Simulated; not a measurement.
Input and command of a plane-wave DFT calculation:

```yaml
crystal:
  lattice:
    - [2.7359364933, 0.0, 0.0]
    - [0.0, 5.4718729867, 0.0]
    - [0.0, 0.0, 3.4092222206]
  atoms:
    - { symbol: Mn, position: [0.0, 0.0, 0.0], spin: 4.0 }
    - { symbol: Pd, position: [0.5, 0.25, 0.5] }
    - { symbol: Mn, position: [0.0, 0.5, 0.0], spin: -4.0 }
    - { symbol: Pd, position: [0.5, 0.75, 0.5] }
basis:
  ecutwfc: 420
kpoints:
  mp_grid: { grid: [14, 7, 12] }
hamiltonian:
  xc: pbe
scf:
  occupations: { method: gaussian, width: 0.1 }
  lower_state_search: "off"
output:
  forces: true
  stress: true
  eigenvalues: true
  populations: true
magnetization:
  spin_polarized: true
```

```bash
dft run input.yaml --threads 1 --pin off --max-ram 2560MiB --backend cpu --events-out ev --progress --plain --runs-dir out
```

Processor: Arm Neoverse V1, 1 thread, on a host shared with other jobs.

Problem. How long does it run, and how much memory does it take?

Solution. About 45 s on 1 thread of Arm Neoverse V1 (shared host), peak memory 0.77 GiB. It solves 45 bands at 224 k points (the mesh reduced by the symmetry that the task leaves, which can be less than the crystal's) with about 1013 plane waves, in 11 SCF iterations.
